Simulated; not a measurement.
## ZnS with Cs replacing Zn: field gradients at two levels of theory

Cell: a supercell of ZnS (space group P6_3mc) built from an entry of the Crystallography Open Database (COD), with the ions relaxed around the defect (PBE).

Space group P31m (No. 157); a = 6.6211, c = 12.5200 Å, γ = 120.00°.

```
site  Wyckoff  site symmetry       x       y       z
  Cs       1a            3.m  0.0000  0.0000  0.9637
 Zn2       2b            3..  0.3333  0.6667  0.0094
 Zn4       1a            3.m  0.0000  0.0000  0.5110
 Zn5       2b            3..  0.3333  0.6667  0.4985
 Zn7       3c            ..m  0.3314  0.3314  0.2567
Zn10       3c            ..m  0.3505  0.0000  0.7528
 S13       1a            3.m  0.0000  0.0000  0.2090
 S14       2b            3..  0.3333  0.6667  0.1942
 S16       1a            3.m  0.0000  0.0000  0.6996
 S17       2b            3..  0.3333  0.6667  0.6790
 S19       3c            ..m  0.3311  0.3311  0.4427
 S22       3c            ..m  0.5083  0.0000  0.9160
```

One atom of each set is listed.

First run. All values are calculated (DFT, PBE, plane waves and PAW, scalar-relativistic, 420 eV cutoff, Γ-centred 3×3×2 k-points, Fermi–Dirac smearing 0.01 eV, cell charge -1), not measured.

```tsv
site	V_zz (10²¹ V/m²)	η
Cs	2.04	0.00
Zn2	1.19	0.00
Zn4	-0.63	0.00
Zn5	-1.46	0.00
Zn7	-1.86	0.65
Zn10	2.68	0.92
S13	-11.16	0.00
S14	0.083	0.00
S16	0.32	0.00
S17	0.15	0.00
S19	-2.14	0.42
S22	9.54	0.63
```

Second run. The same atoms and settings, except that the functional is r2SCAN and the cutoff is 500 eV.

**Question.** What does the second run give?

**Answer.** 

| site | V_zz | η | change of V_zz |
| --- | --- | --- | --- |
| Cs | 1.86 | 0.00 | -0.18 |
| Zn2 | 1.14 | 0.00 | -0.05 |
| Zn4 | -0.66 | 0.00 | -0.03 |
| Zn5 | -1.52 | 0.00 | -0.06 |
| Zn7 | -1.91 | 0.62 | -0.05 |
| Zn10 | 2.81 | 0.93 | +0.13 |
| S13 | -10.83 | 0.00 | +0.33 |
| S14 | 0.082 | 0.00 | 0.00 |
| S16 | 0.22 | 0.00 | -0.10 |
| S17 | -0.021 | 0.00 | -0.17 |
| S19 | -2.12 | 0.42 | +0.02 |
| S22 | 9.49 | 0.58 | -0.05 |

The largest change of V_zz is on S13, from -11.16 to -10.83. In per cent, |V_zz| changes by -9 on Cs, -5 to +5 on Zn, -3 to -1 on S (all sites that start above 0.5). V_zz changes sign on S17 (same axis).

The defect repeats with the cell of 24 atoms, so it feels its images: sites between two images don't show the values beside a lone defect, and zeros or small values of η there can come from the images' arrangement. S and Zn carry a gradient in the pure host already, so the values there aren't the defect's effect alone. The relaxation keeps the site symmetry 3m of the start, so the impurity can move only along its axis; a start off the site could end lower. A uniform background compensates the cell's charge.
For the first run: Without spin–orbit coupling (the program notes it for Cs) the gradients can shift by some per cent, and by up to a factor of two, as the program warns. The cell keeps the host's lattice, where the PBE pressure is 5 GPa (in a charged cell this depends on the convention for the mean potential).
For the second run: Without spin–orbit coupling (the program notes it for Cs) the gradients can shift by some per cent, and by up to a factor of two, as the program warns. With these PAW files V_zz is typically within 2 to 3 % of all-electron values, but misses above 10 % occur on Zn.

Of two timed runs behind this (inputs of 24 atoms), the shorter needed 2.7 min of wall time and the longer 6.6 min, on one thread of Arm Neoverse V1. Launch command: `dft run input.yaml --threads 1 --pin off --max-ram 3072MiB --backend cpu --events-out ev --progress --plain --runs-dir out`. The machines were shared, so the times are rough. The program was a development build.
